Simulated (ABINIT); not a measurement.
# SmNiC2 (Amm2) in ABINIT: notebook

The runs below take SmNiC2 through single point, with LDA, PBE.

Everything below comes from runs of ABINIT 10.8.3 (patched build). Logs are shortened: lines on timing, memory, paths and dates and some standing lists are left out, and cuts for length are marked. The log counts tension as positive stress, the text compression.

**1. The structure**

It takes space group Amm2 (No. 38, orthorhombic). Conventional cell: a = 3.755 Å, b = 4.500 Å, c = 6.050 Å, α = 90.00°, β = 90.00°, γ = 90.00°. Around Sm (site symmetry mm2) lie 8 C at 2.70 to 2.73 Å and 6 Ni at 3.01 Å. Ni (site symmetry mm2) is surrounded by 4 C at 1.95 to 1.99 Å. C (site symmetry m) is surrounded by 1 C at 1.36 Å.

The cell is a database's computed one.

**2. Single point, LDA, collinear spin, ferromagnetic start**

run.abi

```
# Pseudopotentials
pp_dirpath "./"
pseudos "Sm.LDA_PW-JTH.xml, Ni.LDA_PW-JTH.xml, C.LDA_PW-JTH.xml"

# Structure
acell 3*1.0
rprim
     7.0953043000     0.0000000000     0.0000000000
     0.0000000000     4.2521490980     5.7163778932
     0.0000000000    -4.2521490980     5.7163778932
ntypat 3
znucl 62 28 6
natom 4
typat 1 2 3 3
xcart
     0.0000000000     0.0000000000     0.0045853354
     3.5476521500     0.0000000000     6.9895016817
     3.5476521500    -1.2882612810     3.4483556889
     3.5476521500     1.2882612810     3.4483556889
chkprim 0
chksymtnons 0
tolsym 1.0e-6

# Plane-wave basis
ecut 816.341587 eV
pawecutdg 52.0
pawovlp 30

# k points
kptopt 1
ngkpt 3 3 3
nshiftk 1
shiftk 0.0 0.0 0.0

# Exchange and correlation
ixc 7

# Bands and occupations
nband 30
occopt 3
tsmear 0.00183747

# Spin
nsppol 2
spinat
     0.0000000000     0.0000000000     5.0000000000
     0.0000000000     0.0000000000     1.0000000000
     0.0000000000     0.0000000000     0.0000000000
     0.0000000000     0.0000000000     0.0000000000

# SCF cycle
nstep 100
tolvrs 1.0e-9

# Output
iomode 3
prtwf 0
prtden 0
prteig 0
prtebands 0
```

Potentials or basis: JTH PAW LDA v2.0.

Run with:

```sh
$ abinit run.abi > log 2>&1
```

run.abo:

```text
.Version 10.8.3 of ABINIT
 Symmetries : space group Am m 2 (# 38); Bravais oC (1-face-center ortho.)
================================================================================
 Values of the parameters that define the memory need of the present run
     intxc =       0    ionmov =       0      iscf =      17    lmnmax =      32
     lnmax =       8     mgfft =      36  mpssoang =       4    mqgrid =    3001
     natom =       4  nloc_mem =       2    nspden =       2   nspinor =       1
    nsppol =       2      nsym =       4    n1xccc =       1    ntypat =       3
    occopt =       3   xclevel =       1
       mpw =        2718          nfft =       46656          nkpt =           8
 PAW method is used; the additional fine FFT grid is defined by:
   mgfftf=        48    nfftf =    110592
================================================================================
================================================================================

--------------------------------------------------------------------------------
------------- Echo of variables that govern the present computation ------------
--------------------------------------------------------------------------------
 -outvars: echo values of preprocessed input variables --------
            acell      1.0000000000E+00  1.0000000000E+00  1.0000000000E+00 Bohr
              amu      1.50360000E+02  5.86900000E+01  1.20110000E+01
          chkprim           0
      chksymtnons           0
             ecut      3.00000000E+01 Hartree
              ixc           7
         kptrlatt        3    0    0      0    3    0      0    0    3
          kptrlen      2.12859129E+01
            natom           4
            nband          30
            ngfft          36      36      36
          ngfftdg          48      48      48
             nkpt           8
           nspden           2
           nsppol           2
            nstep         100
             nsym           4
           ntypat           3
           occopt           3
        pawecutdg      5.20000000E+01 Hartree
          pawovlp      3.0000000000E+01
           prtden           0
        prtebands           0
           prteig           0
            prtwf           0
            rprim      7.0953043000E+00  0.0000000000E+00  0.0000000000E+00
                       0.0000000000E+00  4.2521490980E+00  5.7163778932E+00
                       0.0000000000E+00 -4.2521490980E+00  5.7163778932E+00
          spgroup          38
           spinat      0.0000000000E+00  0.0000000000E+00  5.0000000000E+00
                       0.0000000000E+00  0.0000000000E+00  1.0000000000E+00
                       0.0000000000E+00  0.0000000000E+00  0.0000000000E+00
                       0.0000000000E+00  0.0000000000E+00  0.0000000000E+00
           tolsym      1.00000000E-06
           tolvrs      1.00000000E-09
           tsmear      1.83747000E-03 Hartree
            typat      1  2  3  3
           useylm           1
           xangst      0.0000000000E+00  1.5864432083E-20  2.4264549964E-03
                       1.8773366687E+00 -6.1672246916E-17  3.6986850030E+00
                       1.8773366687E+00 -6.8171851113E-01  1.8247912444E+00
                       1.8773366687E+00  6.8171851113E-01  1.8247912444E+00
            xcart      0.0000000000E+00  2.9979431779E-20  4.5853354000E-03
                       3.5476521500E+00 -1.1654365624E-16  6.9895016817E+00
                       3.5476521500E+00 -1.2882612810E+00  3.4483556889E+00
                       3.5476521500E+00  1.2882612810E+00  3.4483556889E+00
             xred      0.0000000000E+00  4.0107000321E-04  4.0107000321E-04
                       5.0000000000E-01  6.1135756000E-01  6.1135756000E-01
                       5.0000000000E-01  1.5013714000E-01  4.5310424000E-01
                       5.0000000000E-01  4.5310424000E-01  1.5013714000E-01
            znucl       62.00000   28.00000    6.00000

================================================================================

 chkinp: Checking input parameters for consistency.

================================================================================
== DATASET  1 ==================================================================

--- !DatasetInfo
iteration_state: {dtset: 1, }
dimensions: {natom: 4, nkpt: 8, mband: 30, nsppol: 2, nspinor: 1, nspden: 2, mpw: 2718, }
cutoff_energies: {ecut:  30.0, pawecutdg:  52.0, }
electrons: {nelect:   4.20000000E+01, charge:   0.00000000E+00, occopt:   3.00000000E+00, tsmear:   1.83747000E-03, }
meta: {optdriver: 0, ionmov: 0, optcell: 0, iscf: 17, paral_kgb: 0, }
...
[... 153 lines left out ...]

 Mean square residual over all n,k,spin=   20.866E-10; max=  86.587E-08
 reduced coordinates (array xred) for    4 atoms
       0.000000000000      0.000401070003      0.000401070003
       0.500000000000      0.611357560004      0.611357560004
       0.500000000000      0.150137139999      0.453104240002
       0.500000000000      0.453104240002      0.150137139999
 rms dE/dt=  3.0698E-02; max dE/dt=  5.1135E-02; dE/dt below (all hartree)
    1       0.000000000000      0.011220731499      0.011220731499
    2       0.000000000000     -0.008617622445     -0.008617622445
    3       0.000000000000     -0.053283132850      0.051135226183
    4       0.000000000000      0.051135226183     -0.053283132850

 cartesian coordinates (angstrom) at end:
    1      0.00000000000000     0.00000000000000     0.00242645499638
    2      1.87733666871742    -0.00000000000000     3.69868500301460
    3      1.87733666871742    -0.68171851113142     1.82479124441564
    4      1.87733666871742     0.68171851113142     1.82479124441564

 cartesian forces (hartree/bohr) at end:
    1     -0.00000000000000    -0.00000000000000    -0.00194300151422
    2     -0.00000000000000     0.00000000000000     0.00152743978880
    3     -0.00000000000000     0.01227830405596     0.00020778086271
    4     -0.00000000000000    -0.01227830405596     0.00020778086271
 frms,max,avg= 5.0638274E-03 1.2278304E-02   0.000E+00  0.000E+00 -1.991E-05 h/b

 cartesian forces (eV/Angstrom) at end:
    1     -0.00000000000000    -0.00000000000000    -0.09991315503858
    2     -0.00000000000000     0.00000000000000     0.07854411193921
    3     -0.00000000000000     0.63137578008860     0.01068452154969
    4     -0.00000000000000    -0.63137578008860     0.01068452154969
 frms,max,avg= 2.6039247E-01 6.3137578E-01   0.000E+00  0.000E+00 -1.024E-03 e/A
 length scales=  1.000000000000  1.000000000000  1.000000000000 bohr
              =  0.529177210544  0.529177210544  0.529177210544 angstroms
 Fermi (or HOMO) energy (hartree) =   0.25457   Average Vxc (hartree)=  -0.43902
 Magnetization (Bohr magneton)=  5.63588772E+00
 Total spin up =  2.38179439E+01   Total spin down =  1.81820561E+01
 Eigenvalues (hartree) for nkpt=   8  k points, SPIN UP:
 kpt#   1, nband= 30, wtk=  0.03704, kpt=  0.0000  0.0000  0.0000 (reduced coord)
  -3.52965   -2.09482   -2.09444   -2.08137   -1.20646   -0.45365   -0.45236   -0.45069
  -0.30590   -0.03204    0.02353    0.07405    0.11677    0.13354    0.16201    0.17321
   0.19128    0.22248    0.23860    0.24475    0.24588    0.25172    0.25279    0.25323
   0.25901    0.28232    0.30190    0.34993    0.39906    0.40939
      occupation numbers for kpt#   1
   1.00000    1.00000    1.00000    1.00000    1.00000    1.00000    1.00000    1.00000
   1.00000    1.00000    1.00000    1.00000    1.00000    1.00000    1.00000    1.00000
   1.00000    1.00000    0.99983    0.99526    0.99127    0.82559    0.72501    0.67481
   0.08189    0.00000    0.00000    0.00000    0.00000    0.00000
 prteigrs : prtvol=0 or 1, do not print more k-points.

 Eigenvalues (hartree) for nkpt=   8  k points, SPIN DOWN:
 kpt#   1, nband= 30, wtk=  0.03704, kpt=  0.0000  0.0000  0.0000 (reduced coord)
  -3.53026   -2.09578   -2.09481   -2.08177   -1.12092   -0.38935   -0.38719   -0.38636
  -0.30318   -0.02963    0.02655    0.07690    0.12381    0.13925    0.16446    0.17573
   0.20114    0.22402    0.28495    0.29838    0.31728    0.36989    0.37610    0.38224
   0.38565    0.38817    0.39718    0.40900    0.42251    0.43465
      occupation numbers for kpt#   1
   1.00000    1.00000    1.00000    1.00000    1.00000    1.00000    1.00000    1.00000
   1.00000    1.00000    1.00000    1.00000    1.00000    1.00000    1.00000    1.00000
   1.00000    1.00000    0.00000    0.00000    0.00000    0.00000    0.00000    0.00000
   0.00000    0.00000    0.00000    0.00000    0.00000    0.00000
 prteigrs : prtvol=0 or 1, do not print more k-points.

--- !EnergyTerms
iteration_state     : {dtset: 1, }
comment             : Components of total free energy in Hartree
kinetic             :  4.71273406116792E+01
hartree             :  7.36636999917632E+01
xc                  : -1.67544518559933E+01
Ewald energy        : -1.70769808522364E+02
psp_core            :  1.21966107916342E+01
local_psp           : -2.00895163949952E+02
PAW spherical_terms : -9.36511701200676E+00
internal            : -2.64796889945240E+02
'-kT*entropy'       : -3.71110149671112E-03
total_energy        : -2.64800601046737E+02
total_energy_eV     : -7.20559143325068E+03
...

--- !EnergyTermsDC
iteration_state     : {dtset: 1, }
comment             : '"Double-counting" decomposition of free energy'
band_energy         : -2.15358552093374E+01
Ewald energy        : -1.70769808522364E+02
psp_core            :  1.21966107916342E+01
xc_dc               : -6.95812249552985E+01
PAW spherical_terms : -1.51066092959874E+01
internal            : -2.64796887191354E+02
'-kT*entropy'       : -3.71110149671112E-03
total_energy_dc     : -2.64800598292850E+02
total_energy_dc_eV  : -7.20559135831361E+03
...

--- !EnergyTermsWithPAWCore
iteration_state     : {dtset: 1, }
comment             : 'Components of total free energy, including PAW core contributions'
Total energy        : -1.20143286006702E+04
Total energy DC     : -1.20143285979163E+04
Total energy (eV)   : -3.26926536038973E+05
Total energy DC (eV): -3.26926535964036E+05
...

 Cartesian components of stress tensor (hartree/bohr^3)
  sigma(1 1)=  2.74255630E-04  sigma(3 2)=  0.00000000E+00
  sigma(2 2)=  3.33427859E-04  sigma(3 1)=  0.00000000E+00
  sigma(3 3)=  3.73176565E-04  sigma(2 1)=  0.00000000E+00

-Cartesian components of stress tensor (GPa)         [Pressure= -9.6193E+00 GPa]
- sigma(1 1)=  8.06887921E+00  sigma(3 2)=  0.00000000E+00
- sigma(2 2)=  9.80978630E+00  sigma(3 1)=  0.00000000E+00
- sigma(3 3)=  1.09792336E+01  sigma(2 1)=  0.00000000E+00

== END DATASET(S) ==============================================================
================================================================================

 -outvars: echo values of variables after computation  --------
            acell      1.0000000000E+00  1.0000000000E+00  1.0000000000E+00 Bohr
           etotal     -2.6480059829E+02
            fcart     -0.0000000000E+00 -3.5901072137E-20 -1.9430015142E-03
                      -0.0000000000E+00  4.7676280895E-20  1.5274397888E-03
                      -0.0000000000E+00  1.2278304056E-02  2.0778086271E-04
                      -0.0000000000E+00 -1.2278304056E-02  2.0778086271E-04
            rprim      7.0953043000E+00  0.0000000000E+00  0.0000000000E+00
                       0.0000000000E+00  4.2521490980E+00  5.7163778932E+00
                       0.0000000000E+00 -4.2521490980E+00  5.7163778932E+00
           strten      2.7425563008E-04  3.3342785932E-04  3.7317656543E-04
                       0.0000000000E+00  0.0000000000E+00  0.0000000000E+00
           xangst      0.0000000000E+00  1.5864432083E-20  2.4264549964E-03
                       1.8773366687E+00 -6.1672246916E-17  3.6986850030E+00
                       1.8773366687E+00 -6.8171851113E-01  1.8247912444E+00
                       1.8773366687E+00  6.8171851113E-01  1.8247912444E+00
             xred      0.0000000000E+00  4.0107000321E-04  4.0107000321E-04
                       5.0000000000E-01  6.1135756000E-01  6.1135756000E-01
                       5.0000000000E-01  1.5013714000E-01  4.5310424000E-01
                       5.0000000000E-01  4.5310424000E-01  1.5013714000E-01
 Calculation completed.
```

Run time: 2.8 min. Hardware: 1 thread of Intel Xeon Platinum 8259CL at 2.50GHz (Skylake/Cascade Lake), shared host; peak memory 0.17 GiB.

What came out:

```yaml
Free_energy: -7205.5914 eV
Largest_force: 0.631 eV/Å
Band_gap_on_the_k_mesh: none (metal or under the smearing width)
Net_moment: 5.64 μB per cell
Site_moments: Sm +5.41; Ni -0.01; C -0.01 μB
```

Forces in eV/Å, atoms in the order of the input:
```
Sm   0.000  0.000 -0.100
Ni   0.000  0.000  0.079
C    0.000  0.631  0.011
C    0.000 -0.631  0.011
```

Caveat: the k mesh is coarse (spacing up to 0.58 Å⁻¹), so the values aren't converged; the cutoff is too short for stress, so the log's stress isn't used; the magnetic or orbital state may not be the lowest; small starting moments can end in a higher magnetic state in this program; spin-orbit coupling is left out, which moves the levels of the heavy elements; without U or exact exchange the f levels are misplaced, which can close gaps and shift moments and volumes; the atomic spheres overlap.

(Part 1 of 2 ends here.)
